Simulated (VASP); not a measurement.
# Sr2HN under changes of volume

One of the cells (20.240 Å³/atom); the others are scaled copies at fixed shape and fractional positions:

```
CELL_PARAMETERS angstrom
1.91938 1.10815 6.34400
-1.91938 1.10815 6.34400
0.00000 -2.21631 6.34400
ATOMIC_POSITIONS crystal
Sr 0.23874 0.23874 0.23874
Sr 0.76126 0.76126 0.76126
N 0.50000 0.50000 0.50000
H 0.00000 0.00000 0.00000
```

The cell comes from a database or a generator and needn't be the stable form of this composition.

| Quantity | Value |
| --- | --- |
| Program | VASP 6.6.1 |
| Functional | PBE |
| Potentials or basis | VASP PAW PBE potentials, release 64 (Sr_sv, N, H) |
| Cutoff | 520 eV |
| k mesh | 8 × 8 × 8 |
| Occupations | fermi-dirac, width 0.05 eV |
| Spin | no spin polarisation |

```csv
volume (Å³/atom),energy over the lowest point (meV/atom),pressure (GPa),gap on the mesh (eV),largest force (eV/Å)
18.653,20.07,4.7,1.89,0.489
19.050,10.14,3.2,1.88,0.336
19.446,3.70,1.9,1.85,0.194
20.240,0.00,-0.4,1.78,0.058
20.637,2.15,-1.4,1.74,0.170
21.034,?,?,?,?
```

What does the run at 21.034 Å³/atom give?

Energy over the lowest point 6.62 meV/atom; pressure -2.3 GPa; gap on the mesh 1.70 eV; largest force 0.273 eV/Å.

Worked out: A Birch-Murnaghan fit of order 3 (a polynomial in V^(-2/3)) to the other rows has its minimum at 20.10 Å³/atom with B0 = V·E''(V) = 55 GPa and B' = 4.1 at fixed shape and positions, which overstates the stiffness. It gives 6.64 meV/atom at 21.034 Å³/atom, against the run's 6.62, and -dE/dV = -2.3 GPa, against -2.3. A parabola through the other rows of the gap, of slope -2.8 eV per unit of ln V there, extrapolates to 1.69 eV, against the run's 1.70.

Energies are extrapolated to zero smearing.

A mesh can miss the band edges. Spin-orbit coupling on Sr is left out.

Cost: 6 timed runs behind this (PBE equation of state; inputs of 4 atoms) took 4.6 to 8.4 min of wall time each (median 6.3 min), on one MPI rank of Intel Xeon Platinum 8488C (Sapphire Rapids). Launch command: `mpirun -np 1 vasp_std > vasp.out`. The hosts were shared with other jobs, which can slow a run.
